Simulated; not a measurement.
**SiGe: short molecular dynamics**

Aim: for SiGe, follow short trajectories in a supercell.

Computed with an electronic-structure code (DFT PBEsol, scalar-relativistic, plane waves, PAW, unless a step's input says otherwise).

### 1 The starting structure

The structure is cubic, space group F-43m (No. 216). Conventional cell: a = 5.543 Å, b = 5.543 Å, c = 5.543 Å, α = 90.00°, β = 90.00°, γ = 90.00°. Si (site symmetry -43m) has 4 Ge at 2.40 Å as nearest neighbours. Ge (site symmetry -43m) has 4 Si at 2.40 Å as nearest neighbours.

Coordinates:

```
Si Ge
1.0
     5.54292    0.00000    5.54292
     5.54292    5.54292    0.00000
     0.00000    5.54292    5.54292
Si Ge
8 8
Direct
  0.00000 0.00000 0.00000
  0.00000 0.50000 0.00000
  0.50000 0.00000 0.00000
  0.50000 0.50000 0.00000
  0.00000 0.00000 0.50000
  0.00000 0.50000 0.50000
  0.50000 0.00000 0.50000
  0.50000 0.50000 0.50000
  0.37500 0.37500 0.37500
  0.37500 0.87500 0.37500
  0.87500 0.37500 0.37500
  0.87500 0.87500 0.37500
  0.37500 0.37500 0.87500
  0.37500 0.87500 0.87500
  0.87500 0.37500 0.87500
  0.87500 0.87500 0.87500
```

It goes back to an entry of the Materials Project, which need not be the stable form.

No relaxation comes first: the listed cell is the starting point.

### 2 The perfect supercell on the trajectory's mesh

input.yaml reads:

```yaml
crystal:
  lattice:
    - [5.54292432, 0.0, 5.54292432]
    - [5.54292432, 5.54292432, 0.0]
    - [0.0, 5.54292432, 5.54292432]
  atoms:
    - { symbol: Si, position: [0.0, 0.0, 0.0] }
    - { symbol: Si, position: [0.0, 0.5, 0.0] }
    - { symbol: Si, position: [0.5, 0.0, 0.0] }
    - { symbol: Si, position: [0.5, 0.5, 0.0] }
    - { symbol: Si, position: [0.0, 0.0, 0.5] }
    - { symbol: Si, position: [0.0, 0.5, 0.5] }
    - { symbol: Si, position: [0.5, 0.0, 0.5] }
    - { symbol: Si, position: [0.5, 0.5, 0.5] }
    - { symbol: Ge, position: [0.375, 0.375, 0.375] }
    - { symbol: Ge, position: [0.375, 0.875, 0.375] }
    - { symbol: Ge, position: [0.875, 0.375, 0.375] }
    - { symbol: Ge, position: [0.875, 0.875, 0.375] }
    - { symbol: Ge, position: [0.375, 0.375, 0.875] }
    - { symbol: Ge, position: [0.375, 0.875, 0.875] }
    - { symbol: Ge, position: [0.875, 0.375, 0.875] }
    - { symbol: Ge, position: [0.875, 0.875, 0.875] }
  symmetry: { detect: false }
basis:
  ecutwfc: 420
kpoints:
  mp_grid: { grid: [2, 2, 2], shift: [0.5, 0.5, 0.5] }
hamiltonian:
  xc: pbesol
scf:
  occupations: { method: gaussian, width: 0.1 }
output:
  forces: true
  stress: true
  eigenvalues: true
```

Command:

```console
$ dft run input.yaml --threads 4 --pin off --max-ram 5120MiB --backend cpu --events-out ev --progress --plain --runs-dir out
```

Log, cut to the lines that bear on the results:

```text
Warning: RAYON_NUM_THREADS=4 ignored (pool sized by the plan → 4); use --threads N
[...]
Pseudopotentials: kind: paw
Pseudopotential: Si, paw, valence charge 4, recommended cutoff 420 eV (normal), Si.paw
Pseudopotential: Ge, paw, valence charge 14, recommended cutoff 420 eV (normal), Ge.paw
Functional definition: PBEsol
[...]
Crystal: 16 atoms, lattice volume = 340.602 Å³
Basis set: ecut = 420 eV, 6615 PW (Γ), exchange–correlation on 108×108×108 points (8 copies of the dense FFT grid, shifted against one another)
Bands: 88, of which v1, the nominal top of the filled ones, is band 72 counted from 1 (71 counted from 0)
Symmetry: 1 space group operations
k-points: 4 of 8 (time reversal used)
[...]
SCF iter   1: F=—  HF=-38999.629127 eV  |F-HF|=—  |Δ(HF+E_count)|=         —  Δρ=3.82e-3  dr2=5.07e-2  ethr=1.77e-3  ⟨swp⟩=7.2  Hψ=1362  notcnv=0
[...]
SCF iter   9: F=-38999.611624 eV  HF=-38999.611624 eV  |F-HF|=2.18e-8  |Δ(HF+E_count)|=   7.69e-8  Δρ=2.86e-6  dr2=1.16e-8  ethr=6.94e-11  ⟨swp⟩=7.8  Hψ=1120  notcnv=0
[...]
SCF converged after 9 iterations
Free energy (F): -38999.611624 eV
[...]
E sigma→0 (E₀):  -38999.611624 eV
Fermi energy:    7.645222 eV
[...]
--- Forces (eV/Å), atoms counted from 1 ---
  atom   1  Si     0.01471293     0.01471251     0.01471300
  atom   2  Si     0.01471361     0.01471397     0.01471306
  atom   3  Si     0.01471322     0.01471269     0.01471402
  atom   4  Si     0.01471403     0.01471337     0.01471291
  atom   5  Si     0.01471311     0.01471364     0.01471396
  atom   6  Si     0.01471289     0.01471326     0.01471308
  atom   7  Si     0.01471275     0.01471301     0.01471343
  atom   8  Si     0.01471382     0.01471347     0.01471345
[...]
--- Stress (GPa, compression-positive) ---
       -0.145175      -1.032480      -1.032481
       -1.032480      -0.145175      -1.032480
       -1.032481      -1.032480      -0.145175
  P = ⅓ Tr σ = -0.1452 GPa (-1.452 kbar)
--- Band table (eV) ---
[...]
```

Wall time 1.9 s (4 threads of Intel Xeon 6975P-C (Granite Rapids), shared host); peak memory 0.88 GiB.

### 3 Molecular dynamics, 1200 K

63 steps of 6 fs with a Nosé–Hoover thermostat, velocities drawn for 1200 K, at 1.04 times the reference volume.

Edit input.yaml of step 2 so:

```diff
@@ -2,5 +2,5 @@
   lattice:
-    - [5.54292432, 0.0, 5.54292432]
-    - [5.54292432, 5.54292432, 0.0]
-    - [0.0, 5.54292432, 5.54292432]
+    - [5.6158658995, 0.0, 5.6158658995]
+    - [5.6158658995, 5.6158658995, 0.0]
+    - [0.0, 5.6158658995, 5.6158658995]
   atoms:
@@ -22,3 +22,2 @@
     - { symbol: Ge, position: [0.875, 0.875, 0.875] }
-  symmetry: { detect: false }
 basis:
@@ -30,3 +29,5 @@
 scf:
-  occupations: { method: gaussian, width: 0.1 }
+  occupations: { method: fermi_dirac, width: 0.1034 }
+  lower_state_search: "off"
+  convergence: { dr2_threshold: 1.0e-07 }
 output:
@@ -34,2 +35,8 @@
   stress: true
-  eigenvalues: true
+md:
+  timestep: 6.0
+  n_steps: 63
+  ensemble: nvt_nose_hoover
+  temperature: 1200.0
+  initial_velocities: maxwell_boltzmann
+  seed: 86056
```

Command:

```console
$ dft run input.yaml --threads 4 --pin off --max-ram 5120MiB --backend cpu --events-out ev --progress --plain --runs-dir out
```

Log, cut to the lines that bear on the results:

```text
Warning: md: disabling space-group detection — thermal motion breaks the input geometry's symmetry, so no spatial operation reduces the k-mesh or symmetrises the density; time reversal is kept, so that k and −k are solved as one point where they differ and the mesh holds both, and exact [...]
Warning: output.stress: scf.convergence.dr2_threshold = 1e-7 eV (the SCF's general default) is looser than the 1.6e-9 eV advised for a printed stress (1e-10 eV for each atom of the cell: 16). What an SCF threshold leaves in a stress goes as its square root, and in the free energy as the [...]
Warning: RAYON_NUM_THREADS=4 ignored (pool sized by the plan → 4); use --threads N
[...]
[... 4 set-up lines as earlier in the session ...]
[...]
Crystal: 16 atoms, lattice volume = 354.226 Å³
Basis set: ecut = 420 eV, 6879 PW (Γ), exchange–correlation on 108×108×108 points (8 copies of the dense FFT grid, shifted against one another)
[...]
k-points: 4 of 8 (time reversal used)
[...]
SCF iter   1: F=—  HF=-38999.493031 eV  |F-HF|=—  |Δ(HF+E_count)|=         —  Δρ=4.00e-3  dr2=6.37e-2  ethr=1.77e-3  ⟨swp⟩=7.0  Hψ=1361  notcnv=0
[...]
md step     0: t =     0.00 fs  T =  1200.0 K  F+E_penalty+E_count = -38999.47326125 eV  E_kin = 2.326680 eV  conserved = -38997.14658127 eV  P_inst = -2.2797 GPa  (9 SCF iters)
[...]
md step     2: t =    12.00 fs  T =   759.9 K  F+E_penalty+E_count = -38998.57717461 eV  E_kin = 1.473372 eV  conserved = -38997.10568589 eV  P_inst = -1.8821 GPa  (7 SCF iters)
[...]
md step     4: t =    24.00 fs  T =   331.8 K  F+E_penalty+E_count = -38997.71285576 eV  E_kin = 0.643299 eV  conserved = -38997.08156135 eV  P_inst = -1.5901 GPa  (7 SCF iters)
[...]
md step     6: t =    36.00 fs  T =   584.4 K  F+E_penalty+E_count = -38998.20282729 eV  E_kin = 1.133100 eV  conserved = -38997.10871626 eV  P_inst = -2.0005 GPa  (5 SCF iters)
[...]
md step     8: t =    48.00 fs  T =   850.7 K  F+E_penalty+E_count = -38998.66477310 eV  E_kin = 1.649413 eV  conserved = -38997.12314885 eV  P_inst = -2.4668 GPa  (5 SCF iters)
md step     9: t =    54.00 fs  T =   800.6 K  F+E_penalty+E_count = -38998.51871920 eV  E_kin = 1.552225 eV  conserved = -38997.11859616 eV  P_inst = -2.5495 GPa  (5 SCF iters)
md step    10: t =    60.00 fs  T =   645.3 K  F+E_penalty+E_count = -38998.16468831 eV  E_kin = 1.251238 eV  conserved = -38997.10799913 eV  P_inst = -2.5250 GPa  (7 SCF iters)
```

### 4 The output, continued: dynamics (nvt_nose_hoover) at 1200 K, volume x 1.04

The log, continued, cut to the lines that bear on the results:

```text
md step    11: t =    66.00 fs  T =   467.2 K  F+E_penalty+E_count = -38997.76941354 eV  E_kin = 0.905863 eV  conserved = -38997.09427759 eV  P_inst = -2.4552 GPa  (5 SCF iters)
[...]
md step    24: t =   144.00 fs  T =  1038.0 K  F+E_penalty+E_count = -38998.33626054 eV  E_kin = 2.012672 eV  conserved = -38997.11303558 eV  P_inst = -2.6321 GPa  (5 SCF iters)
[...]
md step    37: t =   222.00 fs  T =  1031.8 K  F+E_penalty+E_count = -38997.73693183 eV  E_kin = 2.000565 eV  conserved = -38997.08915879 eV  P_inst = -1.6972 GPa  (5 SCF iters)
[...]
md step    50: t =   300.00 fs  T =  1166.1 K  F+E_penalty+E_count = -38997.27266679 eV  E_kin = 2.261001 eV  conserved = -38997.07614182 eV  P_inst = -2.0115 GPa  (7 SCF iters)
[...]
E sigma→0 (E₀):  -38996.729822 eV
Entropy (-TS):   -0.062520 eV (-3.907 meV/atom)
Fermi energy:    7.265830 eV
[...]
--- Forces (eV/Å), atoms counted from 1 ---
  atom   1  Si     1.16147545     0.04706002     1.71690750
  atom   2  Si     0.45089122     0.22392917    -0.81960483
  atom   3  Si     0.27860464     0.34444058    -0.40721494
  atom   4  Si     2.22090904    -0.16201502     0.80555795
  atom   5  Si    -1.07979896    -1.12897236    -1.49099140
  atom   6  Si     1.30027878    -1.23446683    -1.56277748
  atom   7  Si    -0.52163583    -1.18959507     1.10219291
  atom   8  Si    -0.63702612    -1.32626806     1.41697093
[...]
--- Stress (GPa, compression-positive) ---
       -2.064029      -1.267909      -2.729810
       -1.267909      -3.035169       0.290144
       -2.729810       0.290144      -2.087788
  P = ⅓ Tr σ = -2.3957 GPa (-23.957 kbar)
--- MD trajectory: 63 steps, t = 0.0 → 378.0 fs ---
  final state: T = 1262.4 K   F+E_penalty+E_count = -38996.76108158 eV   E_kin = 2.447670 eV
  conserved energy: peak-to-peak 9.123e-2 eV (5.702e-3 eV/atom) over 378.0 fs
```

It took 96 s on 4 threads of Intel Xeon 6975P-C (Granite Rapids), shared host; peak memory 0.99 GiB.

### 5 Along the run

Every 3 steps (energy changes from step 0; pressure with its kinetic part):

| time (fs) | T (K) | potential (meV/atom) | conserved (meV/atom) | pressure (GPa) |
| --- | --- | --- | --- | --- |
| 0.0 | 1200 | 0.0 | 0.00 | -2.3 |
| 18.0 | 463 | 93.5 | 3.84 | -1.6 |
| 36.0 | 584 | 79.4 | 2.37 | -2.0 |
| 54.0 | 801 | 59.7 | 1.75 | -2.5 |
| 72.0 | 376 | 120.1 | 3.94 | -2.5 |
| 90.0 | 876 | 66.1 | 1.22 | -3.2 |
| 108.0 | 426 | 134.5 | 3.77 | -2.6 |
| 126.0 | 361 | 145.9 | 3.65 | -2.2 |
| 144.0 | 1038 | 71.1 | 2.10 | -2.6 |
| 162.0 | 740 | 118.1 | 4.22 | -2.0 |
| 180.0 | 969 | 95.5 | 2.62 | -2.0 |
| 198.0 | 894 | 114.8 | 4.10 | -1.7 |
| 216.0 | 904 | 121.0 | 3.89 | -1.6 |
| 234.0 | 1240 | 90.7 | 3.56 | -1.9 |
| 252.0 | 1082 | 120.6 | 3.31 | -1.9 |
| 270.0 | 857 | 156.8 | 4.44 | -1.6 |
| 288.0 | 1131 | 134.3 | 4.36 | -1.9 |
| 306.0 | 1194 | 137.3 | 3.82 | -2.0 |
| 324.0 | 1000 | 172.8 | 5.63 | -1.7 |
| 342.0 | 1196 | 157.9 | 4.22 | -1.8 |
| 360.0 | 1026 | 189.9 | 5.70 | -1.4 |
| 378.0 | 1262 | 169.5 | 4.14 | -1.6 |

Positions and forces at chosen times:

```xyz
16
Lattice="5.616 0.000 5.616 5.616 5.616 0.000 0.000 5.616 5.616" Properties=species:S:1:pos:R:3:forces:R:3 pbc="T T T" time_fs=252.0 T_K=1082
Si   -0.018   -0.171    0.109   -0.108    1.143   -0.989
Si    2.877    2.766   -0.065   -0.510   -0.032    0.548
Si    2.571    0.075    2.574    2.434    0.599    0.855
Si    5.598    2.864    2.890    0.206    0.167    1.118
Si   -0.047    2.879    2.921   -0.354   -1.740    1.564
Si    2.735    5.682    2.516   -1.099   -0.071    1.252
Si    2.940    2.759    5.668   -0.469    1.072   -1.330
Si    5.694    5.501    5.747   -0.558    0.860   -1.215
Ge    4.066    4.488    4.022    1.219   -1.574    1.760
Ge    7.103    6.999    4.213   -0.829    0.070    0.961
Ge    6.920    3.987    7.165    1.740    0.947   -2.286
Ge    9.915    7.038    7.097    0.616    0.081   -0.931
Ge    4.384    7.183    7.009   -0.975   -1.483   -0.359
Ge    6.992    9.731    7.020    0.303   -1.327   -0.251
Ge    7.064    6.891    9.880   -0.629    0.366   -0.349
Ge    9.759    9.883    9.793   -0.986    0.922   -0.348
16
Lattice="5.616 0.000 5.616 5.616 5.616 0.000 0.000 5.616 5.616" Properties=species:S:1:pos:R:3:forces:R:3 pbc="T T T" time_fs=378.0 T_K=1262
Si   -0.170   -0.302   -0.079    1.161    0.047    1.717
Si    2.588    2.902   -0.001    0.451    0.224   -0.820
Si    2.824    0.278    2.671    0.279    0.344   -0.407
Si    5.556    2.698    2.835    2.221   -0.162    0.806
Si   -0.066    3.051    2.787   -1.080   -1.129   -1.491
Si    2.754    5.493    3.103    1.300   -1.234   -1.563
Si    2.914    2.789    5.620   -0.522   -1.190    1.102
Si    5.715    5.942    5.365   -0.637   -1.326    1.417
Ge    4.495    4.002    4.436   -0.891    1.930   -0.542
Ge    6.994    7.276    3.992    1.068    0.580    0.223
Ge    6.889    4.379    6.962    0.393    0.812    0.361
Ge    9.718    6.674    7.017    0.314    1.386    0.587
Ge    4.286    7.326    6.834   -0.944   -1.139   -0.631
Ge    7.309    9.658    7.336   -1.310    0.135   -1.464
Ge    6.988    6.749   10.017   -1.152    1.522    0.049
Ge    9.614    9.945    9.627   -0.652   -0.801    0.657
```

Pair distribution functions g(r) over the second half, up to half the cell's height:

| r (Å) | Ge-Si |
| --- | --- |
| 2.05 | 0.0 |
| 2.15 | 0.2 |
| 2.25 | 2.1 |
| 2.35 | 6.8 |
| 2.45 | 8.4 |
| 2.55 | 3.9 |
| 2.65 | 1.6 |
| 2.75 | 0.6 |
| 2.85 | 0.1 |
| 2.95 | 0.0 |
| 3.05 | 0.0 |
| 3.15 | 0.0 |

### 6 What came out

```
                                                 quantity                 value
               mean temperature, second half (1200 K run)  1066 K, spread 141 K
                  mean pressure, second half (1200 K run)              -1.8 GPa
mean potential energy above the perfect cell (1200 K run)          150 meV/atom
       mean square move, first to last frame (1200 K run)   Ge 0.13, Si 0.08 Å²
      largest change of the conserved energy (1200 K run)         5.70 meV/atom
```

In words: Over the second half of the 1200 K run the temperature averages 1066 K, with a standard deviation of 141 K. The conserved energy moves by 5.70 meV/atom, 3.7 % of the kinetic energy at the starting temperature. Among the stored frames no atom gets farther than 0.5 Å from its first place (drift of the whole removed), against a shortest distance of 2.43 Å, so within this short run the atoms stay near their sites. The time step is on the long side for these atoms. The trajectories are far too short for converged averages.
